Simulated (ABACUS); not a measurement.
# BeSe: single point with LDA

Crystal: BeSe.

```
CELL_PARAMETERS angstrom
-2.53500 0.00000 2.53500
0.00000 2.53500 2.53500
-2.53500 2.53500 0.00000
ATOMIC_POSITIONS crystal
Se 0.25000 0.25000 0.25000
Be 0.00000 0.00000 0.00000
```

- Program: ABACUS 3.10.1
- Task: single point
- Functional: LDA
- Potentials or basis: PseudoDojo NC SR 0.4.1 LDA stringent
- Cutoff: 1442 eV
- Density cutoff: 5769 eV
- Basis: plane waves
- k mesh: 7 × 7 × 7
- Occupations: fermi-dirac, width 0.05 eV
- Spin: no spin polarisation
- Radial cutoff of the potentials (pseudo_rcut): 7 bohr
- SCF threshold on the density: 1e-08
- Max SCF steps: 100
- Eigensolver: dav
- Mixing: broyden
- Mixing share: 0.7
- Symmetry key: 1
- Bands: 24

```
Pressure               : 0.6 GPa
Band gap on the k mesh : 2.52 eV, indirect (least direct gap 4.49 eV)
```

Levels at points of the mesh, in eV from the valence-band top:
```tsv
k point	band 10	band 11	band 12	band 13	band 14	band 15	band 16	band 17	band 18	band 19
(0.00, 0.00, 0.00)	-46.89	-14.13	0.00	0.00	0.00	4.49	4.95	4.95	4.95	12.12
```

Wall time 14 s on 4 MPI ranks on Intel(R) Xeon(R) Platinum 8259CL CPU @ 2.50GHz (Skylake/Cascade Lake), on a shared host, peak memory 0.28 GiB a rank.

Caveat: an odd mesh through Γ misses points on the zone boundary, where band edges often lie.
